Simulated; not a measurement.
# Ga2CoS4 (I-4): further runs

One crystal, Ga2CoS4, is run at these levels: RPBE+U, LDA+U; tasks: single point, band structure.

Program: an electronic-structure code. These are calculated values, not measurements. Logs are shortened: lines on timing, memory, paths and dates and some standing lists are left out, and cuts for length are marked.

### 1 Starting point

Symmetry: I-4, No. 82, tetragonal system. Conventional cell: a = 5.292 Å, b = 5.292 Å, c = 10.514 Å, α = 90.00°, β = 90.00°, γ = 90.00°. Ga (site symmetry -4) has 4 S at 2.31 Å as nearest neighbours. Ga (site symmetry -4) is surrounded by 4 S at 2.32 Å. Co (site symmetry -4) has 4 S at 2.27 Å as nearest neighbours. S (site symmetry 1) is surrounded by 1 Co at 2.27 Å and 2 Ga at 2.31 to 2.32 Å.

The cell comes from a database or a generator and needn't be the stable form of this composition.

### 2 Single point, RPBE+U, collinear spin, ferromagnetic start

File input.yaml:

```yaml
crystal:
  lattice: { a: 5.291988, b: 5.291988, c: 10.51371, alpha: 90.0, beta: 90.0, gamma: 90.0 }
  space_group: 82
  reduce_to_primitive: true
  atoms:
    - { symbol: Ga, wyckoff: "2d", position: [0.5, 0.0, 0.25] }
    - { symbol: Ga, wyckoff: "2b", position: [0.5, 0.5, 0.0] }
    - { symbol: Co, wyckoff: "2a", position: [0.0, 0.0, 0.0], spin: 2.0 }
    - { symbol: S, wyckoff: "8g", position: [0.751897, 0.259574, 0.373234] }
hamiltonian:
  xc: rpbe
  pseudopotentials: { kind: paw }
  hubbard:
    sites: [{ species: Co, l: d, u_eff: 5.0 }]
    projectors: all-electron-atomic
    double_counting: amf
magnetization:
  spin_polarized: true
kpoints:
  mp_grid: { grid: [7, 7, 7] }
scf:
  occupations: { method: fermi_dirac, width: 0.05 }
output:
  forces: true
  stress: true
  eigenvalues: true
```

Potentials or basis: built-in PAW.

Launch:

```
> dft run input.yaml --threads 4 --pin off --max-ram 10240MiB --backend cpu --events-out ev --progress --plain --runs-dir out
```

The program printed:

```text
Warning: RAYON_NUM_THREADS=4 ignored (pool sized by the plan → 4); use --threads N
crystal.space_group: 82 is read as I-4: the typed cell holds Ga4Co2S8 (Ga 2d, Ga 2b, Co 2a, S 8g). Least distances (Å): Ga–Ga 3.730, Ga–Co 3.730, Ga–S 2.311, Co–Co 5.292, Co–S 2.274, S–S 3.657
crystal.space_group generates its sites in this order, which a site index counts, at these fractional coordinates of the primitive cell where crystal.reduce_to_primitive is true, and else of the cell that is read (crystal.supercell repeats the list replica by replica, and crystal.defects acts on that): 0: Ga [0.250000, 0.750000, 0.500000]; 1: Ga [0.500000, 0.500000, 0.000000]; 2: Co [0.000000, 0.000000, 0.000000]; 3: S [0.632808, 0.125131, 0.011471]; 4: S [0.378663, 0.367192, 0.492323]; 5: S [0.113660, 0.621337, 0.988529]; 6: S [0.874869, 0.886340, 0.507677];
Ga: projections on atomic orbitals take those of the free atom [Ar] 3d10 4s2 4p1, of charge +0.00 (hamiltonian.pseudopotentials.projection_atoms); the dataset's partial waves leave at most 1.1e-6 of an orbital's norm unspanned inside its sphere
Co: projections on atomic orbitals take those of the free atom [Ne] 3s2 3p6 3d7 4s2, of charge +0.00 (hamiltonian.pseudopotentials.projection_atoms); the dataset's partial waves leave at most 1.4e-6 of an orbital's norm unspanned inside its sphere
S: projections on atomic orbitals take those of the free atom [Ne] 3s2 3p4, of charge +0.00 (hamiltonian.pseudopotentials.projection_atoms); the dataset's partial waves leave at most 1.6e-7 of an orbital's norm unspanned inside its sphere
Engine: dft, aarch64-unknown-linux-gnu
Pseudopotentials: kind: paw
Pseudopotential: Ga, paw, valence charge 13, recommended cutoff 420 eV (normal), Ga.paw
Pseudopotential: Co, paw, valence charge 17, recommended cutoff 420 eV (normal), Co.paw
Pseudopotential: S, paw, valence charge 6, recommended cutoff 420 eV (normal), S.paw
Functional definition: RPBE
  parameter kappa = 0.804
  parameter beta = 0.06672455060314922
  exchange = rpbe_x(kappa = kappa, mu = beta*pi^2/3)
  correlation = pbe_c(beta = beta)
Crystal: 7 atoms, lattice volume = 147.219 Å³
Basis set: ecut = 420 eV, 2897 PW (Γ), exchange–correlation on 90×90×90 points (8 copies of the dense FFT grid, shifted against one another)
Bands: 42, of which v1, the nominal top of the filled ones, is band 34 counted from 1 (33 counted from 0)
Symmetry: 4 space group operations
Space group: I-4 (ITA 82), of the structure as read, at distance tolerance 5.3e-5 Å
Magnetic group: BNS 82.39 (UNI 699), of the structure as read, at distance tolerance 5.3e-5 Å
k-points: 52 of 343 (time reversal used)
Non-local potential: Ga, projectors of the file, l = 0: 2, l = 1: 2, l = 2: 3, l = 3: 1
Non-local potential: Co, projectors of the file, l = 0: 3, l = 1: 2, l = 2: 3, l = 3: 1
Non-local potential: S, projectors of the file, l = 0: 2, l = 1: 2, l = 2: 2
PAW form: soft (Blöchl's): semilocal exchange-correlation on the pseudo side does not see the compensation charge
PAW frozen core: Ga, regenerated for the run's functional, and the local potential with it (the file was generated under x = pbe(κ = 0.804, μ = 0.2195149727645171), c = pbe(β = 0.06672455060314922))
PAW frozen core: Co, regenerated for the run's functional, and the local potential with it (the file was generated under x = pbe(κ = 0.804, μ = 0.2195149727645171), c = pbe(β = 0.06672455060314922))
PAW frozen core: S, regenerated for the run's functional, and the local potential with it (the file was generated under x = pbe(κ = 0.804, μ = 0.2195149727645171), c = pbe(β = 0.06672455060314922))
PAW one-centre angular grid: Ga, 590 points (default); XC on 64 Gauss nodes
PAW one-centre angular grid: Co, 590 points (default); XC on 64 Gauss nodes
PAW one-centre angular grid: S, 110 points (default); XC on 64 Gauss nodes
Initial density: superposition of atomic densities (chi_scale 0.1, normalization cell, long waves kept (reshape's long-wave potential 0.01 eV rms))
Starting moments: Σ|m| = 2 μB on 1 of 7 sites
Initial wavefunctions: pseudopotential atomic-orbital guess
Functional: x = rpbe, c = pbe(β = 0.06672455060314922)
SCF iter   1: F=—  HF=-16334.555290 eV  |F-HF|=—  |Δ(HF+E_count)|=         —  Δρ=3.95e-2 (↑2.92e-2 ↓3.95e-2)  dr2=7.72e0  dr2_m=1.78e-1  M=2.644 μB ∫|m|=2.645 μB  β_m=0.30  ethr=3.10e-3  ⟨swp⟩=7.0  Hψ=17591  notcnv=0
preconditioner: auto → Kerker (q_TF=auto, 2.393 Å⁻¹)  [metal: Δε(μ)=0.006 eV  Ē_g=11.851 eV  σ=0.050 eV  W_gap=0.03  n_scr=36 (ndim 8)  ℏωp=23.5 eV  f_vac=0.000  D(μ)=3.99/eV (n_scr^D=30)]
[... 22 lines left out ...]
SCF iter  19: F=-16335.815939 eV  HF=-16335.815939 eV  |F-HF|=2.34e-8  |Δ(HF+E_count)|=   9.88e-9  Δρ=1.57e-6 (↑1.34e-6 ↓1.57e-6)  dr2=1.03e-8  dr2_m=2.96e-10  M=3.000 μB ∫|m|=3.026 μB  ethr=1.21e-10  ⟨swp⟩=4.5  Hψ=14524  notcnv=0
SCF 1 converged in 19 iterations: F = -16335.815939 eV  dr2 = 1.03e-8
Symmetry: 1 space group operations
k-points: 172 of 343 (time reversal used)
Initial density: read from a saved state, or passed on in memory by an earlier SCF of this step, an earlier step, the calling program or the single point that the run made first
Starting moments: Σ|m| = 2 μB on 1 of 7 sites; this step starts from the density that it was given
Initial wavefunctions: those read from a saved state, or passed on in memory by an earlier step or the calling program
iter 1 solved again at ethr=1.53e-11 eV; its pass at ethr=1.49e-6 eV (dr2=1.03e-8 eV) is discarded
SCF iter   1: F=—  HF=-16335.815939 eV  |F-HF|=—  |Δ(HF+E_count)|=         —  Δρ=1.57e-6 (↑1.34e-6 ↓1.57e-6)  dr2=1.03e-8  dr2_m=2.96e-10  M=3.000 μB ∫|m|=3.026 μB  ethr=1.53e-11  ⟨swp⟩=1.0  Hψ=67947  notcnv=0
preconditioner: auto → Resta (q_TF=auto, 2.393 Å⁻¹)  ε∞=4.5  [insulator: Δε(μ)=1.647 eV  Ē_g=12.526 eV  σ=0.050 eV  W_gap=1.00  n_scr=36 (ndim 8)  ℏωp=23.5 eV  f_vac=0.028  D(μ)=0.00/eV (n_scr^D=0)  ε∞_Penn≈4.5]
spin=Collinear: Resta preconditioning applied to the charge; magnetization (m = ρ↑ − ρ↓) channel mixes plain (no charge-response kernel on spin).
SCF iter   2: F=—  HF=-16335.813965 eV  |F-HF|=—  |Δ(HF+E_count)|=   1.97e-3  Δρ=6.38e-4 (↑3.33e-4 ↓6.38e-4)  dr2=1.28e-3  dr2_m=3.90e-5  M=3.000 μB ∫|m|=3.026 μB  ethr=1.49e-6  ⟨swp⟩=1.0  Hψ=60305  notcnv=0
SCF iter   3: F=—  HF=-16335.815939 eV  |F-HF|=—  |Δ(HF+E_count)|=   1.97e-3  Δρ=1.73e-5 (↑1.73e-5 ↓1.34e-5)  dr2=1.78e-6  dr2_m=2.67e-8  M=3.000 μB ∫|m|=3.026 μB  ethr=1.49e-6  ⟨swp⟩=1.0  Hψ=30274  notcnv=0
SCF iter   4: F=-16335.815939 eV  HF=-16335.815939 eV  |F-HF|=3.73e-9  |Δ(HF+E_count)|=   4.08e-8  Δρ=1.12e-6 (↑6.43e-7 ↓1.12e-6)  dr2=5.10e-9  dr2_m=9.72e-11  M=3.000 μB ∫|m|=3.026 μB  ethr=1.49e-10  ⟨swp⟩=1.0  Hψ=30272  notcnv=0
SCF 2 converged in 4 iterations: F = -16335.815939 eV  dr2 = 5.10e-9
an SCF along what the orbitals of the run's state read of its open shells (or to have them read: on a GPU, or by another smearing), with 3 of the crystal's symmetry operations given up (172 k-points in place of 52), reached no lower state that the run goes on to. This is no proof of a minimum
SCF converged after 19 iterations
Magnetization: 3.0000 μB (35.0000 up, 32.0000 down)
Absolute magnetization: 3.0241 μB (∫|ρ↑−ρ↓|, with the PAW one-centre terms)
Spin contamination: 0.0084 ħ² per cell (⟨S²⟩ above its minimum at these occupations)
Per-site moments (μB) at R_I (Å): [(0.00948862072190801, 0.9534581528751862), (0.012635500506579047, 0.9574188719920467), (2.403371977623449, 0.9381194375837562), (0.044326856219974495, 0.9381194375837565), (0.044326856219974196, 0.9381194375837567), (0.04432685621997419, 0.9381194375837565), (0.04432685621997423, 0.9381194375837562)]
Free energy (F): -16335.815939 eV
Harris-Foulkes:  -16335.815939 eV  (|F-HF|=2.34e-8)
Internal energy: -16335.815939 eV  (E = F + TS)
E sigma→0 (E₀):  -16335.815939 eV
Entropy (-TS):   -0.000000 eV (-0.000 meV/atom)
Fermi energy:    6.786244 eV
--- Per-component energies (eV) ---
  E_band       = -623.567906
  E_kinetic    = 1103.070634
  E_local      = -9562.949591  (includes V_loc(G=0)·N_el)
  E_nonlocal   = 1424.925030
  E_hartree    = 4208.230030
  E_xc         = -682.708508
  E_vxc        = -664.611527  (∫ρ·V_xc dr)
  E_hubbard    = -1.826656  (on-site DFT+U / exact-exchange correction)
  E_vhub       = -3.655504  (the Hubbard potential's part of the band-sum identity)
  E_paw        = -7929.736809  (= ΣΔE_a)
  E_vpaw       = -1336.805031  (= ΣTr[D̂ρ^β])
  E_aug_tail   = -0.000124  (compensation charges beyond the density's cutoff)
  E_ewald      = -4894.379213
  E_core_change = -0.440732  (= ΣΔE_core)
  E_smearing   = -0.000000  (= −TS)
  E_closure    = -0.000000  (closes the sum)
  Σ components = -16335.815939   (vs F -16335.815939, Δ=0.00e0)
DFT+U double counting: amf (around mean field; hamiltonian.hubbard.double_counting)
--- Forces (eV/Å), atoms counted from 1 ---
  atom   1  Ga     0.00000000    -0.00000000     0.00000000
  atom   2  Ga     0.00000000     0.00000000    -0.00000000
  atom   3  Co     0.00000000     0.00000000    -0.00000000
  atom   4  S      0.42866599    -0.40955138    -0.40269459
  atom   5  S      0.40955138     0.42866599     0.40269459
  atom   6  S     -0.42866599     0.40955138    -0.40269459
  atom   7  S     -0.40955138    -0.42866599     0.40269459
  max |Σ_I F_I| component: 5.55e-17 eV/Å
--- Stress (GPa, compression-positive) ---
        4.379950       0.000004      -0.000000
       -0.000004       4.379950       0.000000
       -0.000000       0.000000       4.329707
  P = ⅓ Tr σ = 4.3632 GPa (43.632 kbar)
--- Band table (eV; the first three rows and the last of 104) ---
  k-point 0 ↑: bands = ["-91.2006", "-54.4306", "-54.3661", "-54.3661", "-8.6450", "-8.6450", "-8.6414", "-8.4629", "-8.4422", "-8.4422", "-8.4149", "-8.4020", "-8.3667", "-8.3358", "-7.6222", "-5.6860", "-5.6814", "-5.6814", "-0.8156", "0.6127", "1.6245", "1.8309", "1.8309", "2.1093", "2.5576", "2.5576", "2.6851", "2.7475", "3.6124", "4.0767", "4.0767", "4.3222", "6.0003", "6.0003", "6.0043", "8.2280", "9.2402", "9.5380", "11.2627", "11.2627", "12.0720", "12.2702"]
  k-point 1 ↑: bands = ["-91.2007", "-54.4306", "-54.3661", "-54.3661", "-8.6514", "-8.6464", "-8.6373", "-8.4658", "-8.4572", "-8.4439", "-8.4140", "-8.4001", "-8.3660", "-8.3358", "-7.4817", "-5.7917", "-5.7612", "-5.6829", "-0.7102", "0.4956", "1.5517", "1.7525", "1.8369", "2.0363", "2.2753", "2.6715", "3.0650", "3.1298", "3.4817", "3.8995", "4.2594", "4.5725", "5.2783", "5.7506", "5.9654", "8.7783", "9.4838", "10.1010", "11.1948", "11.3172", "11.9112", "12.0452"]
  k-point 2 ↑: bands = ["-91.2007", "-54.4306", "-54.3661", "-54.3661", "-8.6616", "-8.6526", "-8.6227", "-8.4985", "-8.4615", "-8.4472", "-8.4123", "-8.3962", "-8.3646", "-8.3359", "-7.1156", "-6.0317", "-5.9217", "-5.7253", "-0.5364", "0.1693", "1.3523", "1.6807", "1.7533", "2.0292", "2.1598", "2.8178", "3.1242", "3.5588", "3.7131", "4.0752", "4.4836", "4.7628", "4.9560", "5.3214", "5.8594", "9.1695", "9.5092", "10.6768", "11.2848", "11.6930", "11.9278", "12.1723"]
  k-point 51 ↓: bands = ["-88.2509", "-51.5110", "-51.4666", "-51.4666", "-8.6409", "-8.6357", "-8.5788", "-8.5517", "-8.4273", "-8.4227", "-8.4090", "-8.3986", "-8.3584", "-8.3299", "-6.6980", "-6.5913", "-5.7019", "-5.5918", "-0.1086", "0.0352", "2.1140", "2.4116", "2.5895", "3.0128", "3.0776", "3.2236", "3.5812", "3.7848", "3.9201", "4.1307", "4.8700", "4.9065", "7.7697", "7.8488", "8.0444", "9.1828", "9.3489", "9.8284", "9.9877", "10.7689", "11.2776", "12.0344"]
Occupation matrices written to <dir>
```

Wall time 4.5 min (4 threads of Arm Neoverse N1, shared host); peak memory 4.7 GiB.

What came out:

```
Free energy            : -16335.8159 eV
Pressure               : 4.4 GPa
Largest force          : 0.717 eV/Å
Band gap on the k mesh : 1.65 eV, indirect (least direct gap 1.80 eV)
Net moment             : 3.00 μB per cell
Absolute moment        : 3.02 μB per cell
Site moments           : Ga +0.01; Co +2.40; S +0.04 μB
```

Forces in eV/Å, atoms in the order of the input:
```
Ga   0.000  0.000  0.000
Ga   0.000  0.000  0.000
Co   0.000  0.000  0.000
S    0.429 -0.410 -0.403
S    0.410  0.429  0.403
S   -0.429  0.410 -0.403
S   -0.410 -0.429  0.403
```

Levels at points of the mesh, in eV from the valence-band top:
Spin up:
| k point | band 33 | band 34 | band 35 | band 36 | band 37 | band 38 |
| --- | --- | --- | --- | --- | --- | --- |
| (0.00, 0.00, 0.00) | 0.00 | 0.00 | 0.00 | 2.22 | 3.24 | 3.53 |
Spin down:
```
           k point  band 28  band 29  band 30  band 31  band 32  band 33  band 34  band 35  band 36  band 37
(0.00, 0.00, 0.00)    -2.32    -1.95    -1.07    -0.90    -0.90     1.87     2.21     2.21     2.38     3.63
```

Eigenvalues of the final occupation matrices:
```csv
site,spin,trace,eigenvalues
site 1,1,4.95,0.99 0.99 0.99 0.99 0.99
site 1,2,2.60,0.20 0.20 0.22 0.99 0.99
```

Caveat: the magnetic or orbital state may not be the lowest; odd divisions of the mesh miss points on the zone boundary, where band edges often lie, so the gap on the mesh can be too wide; a cell with one magnetic atom can't hold antiferromagnetic order, which such compounds often take; the PAW data sets come from PBE, with cores solved anew for the run's functional, which leaves a small shift of forces and pressure. The state reached can hang on the start; a lower one may exist.

[end of part 1 of 2]
